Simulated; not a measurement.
Write the native input for the program that does the following.

| Item | Value |
| --- | --- |
| Task | single point |
| Functional | revPBE |
| Dispersion | D4 |
| Potentials or basis | built-in PAW |
| Cutoff | 420 eV (not typed: the program's choice for these potentials) |
| k mesh | 6 × 6 × 6 |
| Occupations | gaussian, width 0.05 eV |
| Spin | non-collinear spin, random start |
| Starting moments | [[0.0, -0.0, 0.0], [0.063, -0.111, -0.141], [0.89, 0.307, -0.19], [0.581, -0.453, 0.255]] μB |
| Hubbard terms | Ni d U = 8 eV |
| Hubbard projectors | ortho-atomic (the default) |
| Double counting | fll (the default) |

Crystal: Ni3Sn.

```
Sn Ni
1.0
     0.00000    2.99000    2.99000
     2.99000    0.00000    2.99000
     2.99000    2.99000    0.00000
Sn Ni
1 3
Cartesian
  0.0000 0.0000 0.0000
  4.4850 4.4850 4.4850
  1.4950 1.4950 1.4950
  2.9900 2.9900 2.9900
```

One way to write it, as run:

input.yaml

```yaml
crystal:
  lattice:
    - [0.0, 2.99, 2.99]
    - [2.99, 0.0, 2.99]
    - [2.99, 2.99, 0.0]
  atoms:
    - { symbol: Sn, position: [0.0, 0.0, 0.0] }
    - { symbol: Ni, position: [0.75, 0.75, 0.75], spin: 0.19, spin_axis: [0.063, -0.111, -0.141] }
    - { symbol: Ni, position: [0.25, 0.25, 0.25], spin: 0.96, spin_axis: [0.89, 0.307, -0.19] }
    - { symbol: Ni, position: [0.5, 0.5, 0.5], spin: 0.78, spin_axis: [0.581, -0.453, 0.255] }
hamiltonian:
  xc: revpbe
  pseudopotentials: { kind: paw }
  dispersion: d4
  hubbard: { sites: [{ species: Ni, l: d, u_eff: 8.0 }] }
magnetization:
  noncollinear: true
  spin_orbit: false
kpoints:
  mp_grid: { grid: [6, 6, 6] }
scf:
  occupations: { method: gaussian, width: 0.05 }
output:
  forces: true
  stress: true
  eigenvalues: true
```

Potentials or basis: built-in PAW.

The run is started by

```sh
$ dft run input.yaml --threads 2 --pin off --max-ram 5632MiB --backend cpu --events-out ev --progress --plain --runs-dir out
```

Results of the run:

```
Pressure               : -7.7 GPa
Band gap on the k mesh : none (metal or under the smearing width)
Net moment             : 0.21 μB per cell
Absolute moment        : 0.23 μB per cell
```

Caveat: the magnetic or orbital state may not be the lowest; pairwise dispersion overbinds metals, which lowers pressure and volume; the PAW data sets come from PBE, with cores solved anew for the run's functional, which leaves a small shift of forces and pressure; the U is typed as a test and isn't derived for this compound; the starting moments weren't kept.

Run time: 5.5 min on 2 threads of Arm Neoverse V2, with other jobs on the host, peak memory 1.7 GiB.
